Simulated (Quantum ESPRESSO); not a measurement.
# RbCl (Pm-3m) in Quantum ESPRESSO: settings compared

One crystal, RbCl, is run at these levels: LDA+rVV10, PBE; tasks: single point, relaxation of cell and atoms.

All numbers are computed with Quantum ESPRESSO 7.5; they aren't measurements. Logs are shortened: lines on timing, memory, paths and dates and some standing lists are left out, and cuts for length are marked.

## 1. The crystal as given

Symmetry: Pm-3m, No. 221, cubic system. The conventional cell has a = 3.936 Å, b = 3.936 Å, c = 3.936 Å, α = 90.00°, β = 90.00°, γ = 90.00°. Rb (site symmetry m-3m) is surrounded by 8 Cl at 3.41 Å. Around Cl (site symmetry m-3m) lie 8 Rb at 3.41 Å.

Measurements of this composition are mostly on another form, of space group No. 225.

## 2. Single point, LDA+rVV10

Input file run.py:

```python
import numpy as np
from ase.calculators.espresso import Espresso, EspressoProfile
import spglib
from ase import Atoms
from ase.io import read

atoms = read('RbCl.cif')
cell, pos, num = spglib.standardize_cell((atoms.cell[:], atoms.get_scaled_positions(), atoms.numbers), to_primitive=True, symprec=1e-4)
atoms = Atoms(numbers=num, cell=cell, scaled_positions=pos, pbc=True)

input_data = {
    'control': {'calculation': 'scf', 'prefix': 'pwscf', 'outdir': './tmp', 'tprnfor': True, 'tstress': True, 'disk_io': 'nowf'},
    'system': {'ecutwfc': 45.0, 'ecutrho': 360.0, 'nbnd': 14, 'input_dft': 'sla+pw+nogx+nogc+vv10', 'occupations': 'smearing', 'smearing': 'mp', 'degauss': 0.01469973},
    'electrons': {'conv_thr': 4e-10, 'electron_maxstep': 120, 'mixing_beta': 0.5},
}
pseudopotentials = {'Cl': 'cl_lda_v1.4.uspp.F.UPF', 'Rb': 'rb_lda_v1.uspp.F.UPF'}
profile = EspressoProfile(command='pw.x', pseudo_dir='pseudo')
dft = Espresso(profile=profile, input_data=input_data, pseudopotentials=pseudopotentials, kpts=(7, 7, 7), koffset=(0, 0, 0))
atoms.calc = dft

print(f'energy {atoms.get_potential_energy():.8f} eV')
print('forces (eV/A)')
print(np.round(atoms.get_forces(), 6))
print('stress (eV/A^3, Voigt)')
print(np.round(atoms.get_stress(), 8))
print(f'Fermi level {dft.get_fermi_level():.4f} eV')
```

Input file RbCl.cif:

```cif
data_RbCl
_cell_length_a 3.93597051
_cell_length_b 3.93597051
_cell_length_c 3.93597051
_cell_angle_alpha 90.00000000
_cell_angle_beta 90.00000000
_cell_angle_gamma 90.00000000
_space_group_name_H-M_alt 'Pm-3m'
_space_group_name_Hall '-P 4 2 3'
_space_group_IT_number 221
loop_
_space_group_symop_operation_xyz
'x,y,z'
'-x,-y,-z'
'-y,x,z'
'y,-x,-z'
'-x,-y,z'
'x,y,-z'
'y,-x,z'
'-y,x,-z'
'x,-y,-z'
'-x,y,z'
'-y,-x,-z'
'y,x,z'
'-x,y,-z'
'x,-y,z'
'y,x,-z'
'-y,-x,z'
'z,x,y'
'-z,-x,-y'
'z,-y,x'
'-z,y,-x'
'z,-x,-y'
'-z,x,y'
'z,y,-x'
'-z,-y,x'
'-z,x,-y'
'z,-x,y'
'-z,-y,-x'
'z,y,x'
'-z,-x,y'
'z,x,-y'
'-z,y,x'
'z,-y,-x'
'y,z,x'
'-y,-z,-x'
'x,z,-y'
'-x,-z,y'
'-y,z,-x'
'y,-z,x'
'-x,z,y'
'x,-z,-y'
'-y,-z,x'
'y,z,-x'
'-x,-z,-y'
'x,z,y'
'y,-z,-x'
'-y,z,x'
'x,-z,y'
'-x,z,-y'
loop_
_atom_site_label
_atom_site_type_symbol
_atom_site_symmetry_multiplicity
_atom_site_Wyckoff_symbol
_atom_site_fract_x
_atom_site_fract_y
_atom_site_fract_z
_atom_site_occupancy
Rb1 Rb 1 a 0.0000000000 0.0000000000 0.0000000000 1
Cl1 Cl 1 b 0.5000000000 0.5000000000 0.5000000000 1
```

Potentials or basis: GBRV 1.5 LDA.

Started as:

```bash
> OMP_NUM_THREADS=1 python run.py
```

The program printed:

```text
energy -1179.96813273 eV
forces (eV/A)
[[0. 0. 0.]
 [0. 0. 0.]]
stress (eV/A^3, Voigt)
[ 0.02576809  0.02576809  0.02576809 -0.         -0.         -0.        ]
Fermi level 5.7660 eV
```

espresso.pwi:

```text
&CONTROL
   calculation      = 'scf'
   tstress          = .true.
   tprnfor          = .true.
   outdir           = './tmp'
   prefix           = 'pwscf'
   disk_io          = 'nowf'
   pseudo_dir       = 'pseudo'
/
&SYSTEM
   nbnd             = 14
   ecutwfc          = 45.0
   ecutrho          = 360.0
   occupations      = 'smearing'
   degauss          = 0.01469973
   smearing         = 'mp'
   input_dft        = 'sla+pw+nogx+nogc+vv10'
   ntyp             = 2
   nat              = 2
   ibrav            = 0
/
&ELECTRONS
   electron_maxstep = 120
   conv_thr         = 4e-10
   mixing_beta      = 0.5
/
&IONS
/
&CELL
/
&FCP
/
&RISM
/
ATOMIC_SPECIES
Rb 85.4678 rb_lda_v1.uspp.F.UPF
Cl 35.45 cl_lda_v1.4.uspp.F.UPF

K_POINTS automatic
7 7 7  0 0 0

CELL_PARAMETERS angstrom
3.93597051000000 0.00000000000000 0.00000000000000
0.00000000000000 3.93597051000000 0.00000000000000
0.00000000000000 0.00000000000000 3.93597051000000

ATOMIC_POSITIONS angstrom
Rb 0.0000000000 0.0000000000 0.0000000000  
Cl 1.9679852550 1.9679852550 1.9679852550
```

espresso.pwo:

```text
This program is part of the open-source Quantum ESPRESSO suite
     for quantum simulation of materials; please cite
         "P. Giannozzi et al., J. Phys.:Condens. Matter 21 395502 (2009);
         "P. Giannozzi et al., J. Phys.:Condens. Matter 29 465901 (2017);
         "P. Giannozzi et al., J. Chem. Phys. 152 154105 (2020);
     in publications or presentations arising from this work. More details at

Warning: card &CELL ignored
Warning: card &FCP ignored
Warning: card &RISM ignored

     IMPORTANT: XC functional enforced from input :
     Exchange-correlation= SLA+PW+NOGX+NOGC+VV10
                           (   1   4   0   0  26   0   0)
     Any further DFT definition will be discarded
     Please, verify this is what you really want

     Message from routine setup:
     using ibrav=0 with symmetry is DISCOURAGED, use correct ibrav instead

     G-vector sticks info
     --------------------
     sticks:   dense  smooth     PW     G-vecs:    dense   smooth      PW
     Sum        1581     793    241                47401    16831    2777

     Using Slab Decomposition

     bravais-lattice index     =            0
     lattice parameter (alat)  =       7.4379  a.u.
     unit-cell volume          =     411.4832 (a.u.)^3
     number of atoms/cell      =            2
     number of atomic types    =            2
     number of electrons       =        16.00
     number of Kohn-Sham states=           14
     kinetic-energy cutoff     =      45.0000  Ry
     charge density cutoff     =     360.0000  Ry
     scf convergence threshold =      4.0E-10
     mixing beta               =       0.5000
     number of iterations used =            8  plain     mixing
     Exchange-correlation= SLA+PW+NOGX+NOGC+VV10
                           (   1   4   0   0  26   0   0)

     celldm(1)=   7.437906  celldm(2)=   0.000000  celldm(3)=   0.000000
     celldm(4)=   0.000000  celldm(5)=   0.000000  celldm(6)=   0.000000

     crystal axes: (cart. coord. in units of alat)
               a(1) = (   1.000000   0.000000   0.000000 )
               a(2) = (   0.000000   1.000000   0.000000 )
               a(3) = (   0.000000   0.000000   1.000000 )

     reciprocal axes: (cart. coord. in units 2 pi/alat)
[... 51 lines left out ...]
        k(    6) = (   0.0000000   0.1428571   0.2857143), wk =   0.1399417
[... 12 lines left out ...]
        k(   19) = (   0.2857143   0.4285714   0.4285714), wk =   0.1399417
        k(   20) = (   0.4285714   0.4285714   0.4285714), wk =   0.0466472

     Dense  grid:    47401 G-vectors     FFT dimensions: (  45,  45,  45)

     Smooth grid:    16831 G-vectors     FFT dimensions: (  32,  32,  32)

     Initial potential from superposition of free atoms

     starting charge      15.4956, renormalised to      16.0000

     negative rho (up, down):  8.102E-02 0.000E+00

Carrying out rVV10 run using the following parameters:
Nqs =      20    Nr_points =    1024   r_max =   100.000
b_value =  6.30000    beta =  0.00901
     q_mesh =  0.00010000  0.00030000  0.00058939  0.00100810
               0.00161396  0.00249058  0.00375900  0.00559430
               0.00824984  0.01209221  0.01765183  0.02569619
               0.03733578  0.05417739  0.07854596  0.11380545
               0.16482331  0.23864234  0.34545298  0.50000000

Gradients computed in Reciprocal space

     Starting wfcs are   14 randomized atomic wfcs

     Self-consistent Calculation

     iteration #  1     ecut=    45.00 Ry     beta= 0.50
     Davidson diagonalization with overlap
     ethr =  1.00E-02,  avg # of iterations =  4.2

     Threshold (ethr) on eigenvalues was too large:
     Diagonalizing with lowered threshold

     Davidson diagonalization with overlap
     ethr =  4.92E-04,  avg # of iterations =  1.1

     negative rho (up, down):  7.829E-02 0.000E+00
[... 58 lines left out ...]
     iteration #  8     ecut=    45.00 Ry     beta= 0.50
     Davidson diagonalization with overlap
     ethr =  1.68E-11,  avg # of iterations =  3.4

     negative rho (up, down):  7.797E-02 0.000E+00

     End of self-consistent calculation

          k = 0.0000 0.0000 0.0000 (  2103 PWs)   bands (ev):

   -22.0162  -9.9518  -5.9353  -5.9353  -5.9353   2.2838   2.2838   2.2838
     6.7167   8.1603   8.1603  13.2023  13.2023  13.2023
[... 93 lines left out ...]
   -21.9150  -9.6434  -6.2867  -6.2760  -6.2760   1.1454   1.1454   1.2178
    10.8100  11.2794  11.2794  11.8526  11.9442  11.9442

     the Fermi energy is     5.7660 ev

!    total energy              =     -86.72606572 Ry
     estimated scf accuracy    <          5.5E-11 Ry
     smearing contrib. (-TS)   =       0.00000000 Ry
     internal energy E=F+TS    =     -86.72606572 Ry

     The total energy is F=E-TS. E is the sum of the following terms:
     one-electron contribution =     -13.93646671 Ry
     hartree contribution      =      12.74670006 Ry
     xc contribution           =     -22.36091265 Ry
     ewald contribution        =     -63.17538642 Ry

     convergence has been achieved in   8 iterations

     negative rho (up, down):  7.797E-02 0.000E+00

     Forces acting on atoms (cartesian axes, Ry/au):

     atom    1 type  1   force =     0.00000000    0.00000000    0.00000000
     atom    2 type  2   force =     0.00000000    0.00000000    0.00000000

     Total force =     0.000000     Total SCF correction =     0.000000

     Computing stress (Cartesian axis) and pressure

     negative rho (up, down):  7.797E-02 0.000E+00
          total   stress  (Ry/bohr**3)                   (kbar)     P=      -41.29
  -0.00028065   0.00000000   0.00000000          -41.29        0.00        0.00
   0.00000000  -0.00028065   0.00000000            0.00      -41.29        0.00
   0.00000000   0.00000000  -0.00028065            0.00        0.00      -41.29

=------------------------------------------------------------------------------=
   JOB DONE.
=------------------------------------------------------------------------------=
```

Run time: 21 s. Hardware: 1 thread of Arm Neoverse V1, shared host; peak memory 0.21 GiB.

What came out:

```
Free energy            : -1179.9682 eV
Pressure               : -4.1 GPa
Band gap on the k mesh : 4.36 eV, indirect (least direct gap 4.43 eV)
```

Levels at points of the mesh, in eV from the valence-band top:
| k point | band 5 | band 6 | band 7 | band 8 | band 9 | band 10 | band 11 | band 12 |
| --- | --- | --- | --- | --- | --- | --- | --- | --- |
| (0.00, 0.00, 0.00) | -8.30 | -0.08 | -0.08 | -0.08 | 4.36 | 5.80 | 5.80 | 10.84 |

Caveat: rVV10's parameter b was fitted to another functional; this smearing can shift energies of a crystal with a gap; an odd mesh through Γ misses points on the zone boundary, where band edges often lie.

## 3. Relaxation of cell and atoms, PBE (volume scaled by 1.15)

Input file run.py:

```python
import numpy as np
from ase.calculators.espresso import Espresso, EspressoProfile
from ase.io import read

atoms = read('POSCAR')

input_data = {
    'control': {'calculation': 'scf', 'prefix': 'pwscf', 'outdir': './tmp', 'tprnfor': True, 'tstress': True, 'disk_io': 'low'},
    'system': {'ecutwfc': 45.0, 'ecutrho': 360.0, 'nbnd': 14, 'occupations': 'smearing', 'smearing': 'fd', 'degauss': 0.00734986},
    'electrons': {'conv_thr': 4e-10, 'electron_maxstep': 120, 'mixing_beta': 0.5},
}
pseudopotentials = {'Cl': 'cl_pbe_v1.4.uspp.F.UPF', 'Rb': 'rb_pbe_v1.uspp.F.UPF'}
profile = EspressoProfile(command='pw.x', pseudo_dir='pseudo')
dft = Espresso(profile=profile, input_data=input_data, pseudopotentials=pseudopotentials, kpts=(7, 7, 7), koffset=(0, 0, 0))
atoms.calc = dft

from ase.optimize import BFGS
from ase.filters import FrechetCellFilter
done = BFGS(FrechetCellFilter(atoms), trajectory='opt.traj').run(fmax=0.02, steps=30)
print('converged', done)
print('cell (A)', np.round(atoms.cell.cellpar(), 5))
print(f'energy {atoms.get_potential_energy():.8f} eV')
print('forces (eV/A)')
print(np.round(atoms.get_forces(), 6))
print('stress (eV/A^3, Voigt)')
print(np.round(atoms.get_stress(), 8))
print(f'Fermi level {dft.get_fermi_level():.4f} eV')
```

Input file POSCAR:

```
RbCl
1.0
    4.1236751849      0.0000000000      0.0000000000
    0.0000000000      4.1236751849      0.0000000000
    0.0000000000      0.0000000000      4.1236751849
Rb Cl
1 1
Direct
    0.0000000000      0.0000000000      0.0000000000
    0.5000000000      0.5000000000      0.5000000000
```

Potentials or basis: GBRV 1.5 PBE.

Started as:

```bash
> OMP_NUM_THREADS=1 python run.py
```

The program printed:

```text
Step          Energy          fmax
BFGS:    0    -1179.952228        0.264582
BFGS:    1    -1179.955134        0.250186
BFGS:    2    -1179.976678        0.043393
BFGS:    3    -1179.977260        0.005563
converged True
cell (A) [ 4.00228  4.00228  4.00228 90.      90.      90.     ]
energy -1179.97725983 eV
forces (eV/A)
[[0. 0. 0.]
 [0. 0. 0.]]
stress (eV/A^3, Voigt)
[ 0.00017353  0.00017353  0.00017353 -0.         -0.         -0.        ]
Fermi level 5.0557 eV
```

espresso.pwi:

```text
&CONTROL
   calculation      = 'scf'
   tstress          = .true.
   tprnfor          = .true.
   outdir           = './tmp'
   prefix           = 'pwscf'
   disk_io          = 'low'
   pseudo_dir       = 'pseudo'
/
&SYSTEM
   nbnd             = 14
   ecutwfc          = 45.0
   ecutrho          = 360.0
   occupations      = 'smearing'
   degauss          = 0.00734986
   smearing         = 'fd'
   ntyp             = 2
   nat              = 2
   ibrav            = 0
/
&ELECTRONS
   electron_maxstep = 120
   conv_thr         = 4e-10
   mixing_beta      = 0.5
/
&IONS
/
&CELL
/
&FCP
/
&RISM
/
ATOMIC_SPECIES
Rb 85.4678 rb_pbe_v1.uspp.F.UPF
Cl 35.45 cl_pbe_v1.4.uspp.F.UPF

K_POINTS automatic
7 7 7  0 0 0

CELL_PARAMETERS angstrom
4.00228322594837 0.00000000000000 -0.00000000000000
-0.00000000000000 4.00228322594837 0.00000000000000
0.00000000000000 0.00000000000000 4.00228322594837

ATOMIC_POSITIONS angstrom
Rb 0.0000000000 0.0000000000 0.0000000000  
Cl 2.0011416130 2.0011416130 2.0011416130
```

espresso.pwo:

```text
This program is part of the open-source Quantum ESPRESSO suite
     for quantum simulation of materials; please cite
         "P. Giannozzi et al., J. Phys.:Condens. Matter 21 395502 (2009);
         "P. Giannozzi et al., J. Phys.:Condens. Matter 29 465901 (2017);
         "P. Giannozzi et al., J. Chem. Phys. 152 154105 (2020);
     in publications or presentations arising from this work. More details at

Warning: card &CELL ignored
Warning: card &FCP ignored
Warning: card &RISM ignored

     Message from routine setup:
     using ibrav=0 with symmetry is DISCOURAGED, use correct ibrav instead

     G-vector sticks info
[... 291 lines left out ...]
     smearing contrib. (-TS)   =      -0.00000000 Ry
     internal energy E=F+TS    =     -86.72673655 Ry

     The total energy is F=E-TS. E is the sum of the following terms:
     one-electron contribution =     -15.45300009 Ry
     hartree contribution      =      13.47374574 Ry
     xc contribution           =     -22.61883115 Ry
     ewald contribution        =     -62.12865104 Ry

     convergence has been achieved in   8 iterations

     negative rho (up, down):  8.603E-02 0.000E+00

     Forces acting on atoms (cartesian axes, Ry/au):

     atom    1 type  1   force =     0.00000000    0.00000000    0.00000000
     atom    2 type  2   force =     0.00000000    0.00000000    0.00000000

     Total force =     0.000000     Total SCF correction =     0.000000

     Computing stress (Cartesian axis) and pressure

     negative rho (up, down):  8.603E-02 0.000E+00
          total   stress  (Ry/bohr**3)                   (kbar)     P=       -0.28
  -0.00000189   0.00000000   0.00000000           -0.28        0.00        0.00
   0.00000000  -0.00000189   0.00000000            0.00       -0.28        0.00
   0.00000000   0.00000000  -0.00000189            0.00        0.00       -0.28

=------------------------------------------------------------------------------=
   JOB DONE.
=------------------------------------------------------------------------------=
```

Run time: 78 s. Hardware: 1 thread of Arm Neoverse V1, shared host; peak memory 0.23 GiB.

Results:

```
Free energy                            : -1179.9774 eV
Relaxed volume                         : 32.05 Å³/atom
Relaxed cell                           : a = 4.002 Å, b = 4.002 Å, c = 4.002 Å, α = 90.00°, β = 90.00°, γ = 90.00°
Space group after relaxing (to 0.05 Å) : Pm-3m (No. 221)
Energy gained by relaxing              : 12.5 meV/atom
Ionic steps                            : 4
Pressure after relaxing                : 0.0 GPa
Band gap on the k mesh                 : 4.77 eV, indirect (least direct gap 4.85 eV)
```

Step by step:
| step | energy change (eV) | largest force (eV/Å) | pressure (GPa) | volume (Å³) |
| --- | --- | --- | --- | --- |
| 1 | 0.0000 | 0.0000 | -1.21 | 70.12 |
| 2 | -0.0029 | 0.0000 | -1.15 | 69.73 |
| 3 | -0.0244 | 0.0000 | 0.22 | 63.18 |
| 4 | -0.0250 | 0.0000 | -0.03 | 64.11 |

Final structure:
```
CELL_PARAMETERS angstrom
4.00228 0.00000 0.00000
0.00000 4.00228 0.00000
0.00000 0.00000 4.00228
ATOMIC_POSITIONS crystal
Rb 0.00000 0.00000 0.00000
Cl 0.50000 0.50000 0.50000
```

Caveat: an odd mesh through Γ misses points on the zone boundary, where band edges often lie.
